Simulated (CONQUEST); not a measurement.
Runs of CONQUEST 1.3 on W2C. It takes space group P-3m1 (No. 164, trigonal). The conventional cell has a = 3.070 Å, b = 3.070 Å, c = 4.678 Å, α = 90.00°, β = 90.00°, γ = 120.00°. Around W (site symmetry 3m) lie 3 C at 2.13 Å. C (site symmetry -3m) is surrounded by 6 W at 2.13 Å. The cell comes from a database or a generator and needn't be the stable form of this composition.

```csv
task,level,potentials or basis,cell,k mesh,smearing,gap on the mesh (eV),pressure (GPa),largest force (eV/Å)
density of states,OLYP,"PseudoDojo NC PBE, DZ, grid cutoff 80 Ha","atoms moved at random, drawn with an rms of 0.02 Å",7 × 5 × 4,fermi-dirac 0.1 eV,none,-,-
single point,PBE,"PseudoDojo NC PBE, DZP, grid cutoff 120 Ha","atoms moved at random, drawn with an rms of 0.05 Å",9 × 6 × 5,fermi-dirac 0.05 eV,none,4.4,0.97
single point,PBE,"PseudoDojo NC PBE, DZP, grid cutoff 120 Ha",as given,9 × 6 × 5,fermi-dirac 0.05 eV,none,3.4,(a)
single point,LDA-PZ,"PseudoDojo NC LDA, SZP, grid cutoff 80 Ha",as given,6 × 4 × 4,methfessel-paxton of order 2 0.2 eV,none,-7.9,0.28
```

Alike in all rows: no spin polarisation.

Task: Estimate the missing entries.

Result: (a) 0.40.

Caveats: the basis of atomic orbitals isn't converged, which shifts pressures, moduli and gaps; the atomic basis is small (some runs); the box holds several primitive cells, so bands are folded and the points are those of the box's own zone (some runs); the potentials were made for another functional, which shifts forces and pressure (some runs).

A k mesh can miss the band edges, and the runs leave out spin-orbit coupling on W.

A gap of «none» marks a metal or a gap under the smearing width.

Timing: 4 timed runs behind this took 38 s to 3.6 min of wall time each, on one thread of AMD EPYC 9R45 (Zen 5) or Intel Xeon Platinum 8375C (Ice Lake). Among them: LDA-PZ single point, 38 s; PBE single point (2 runs), 3.2 to 3.6 min each. Launch command of the longest: `Conquest`. This isn't a like-for-like benchmark. The hosts were shared with other jobs, which can slow a run.
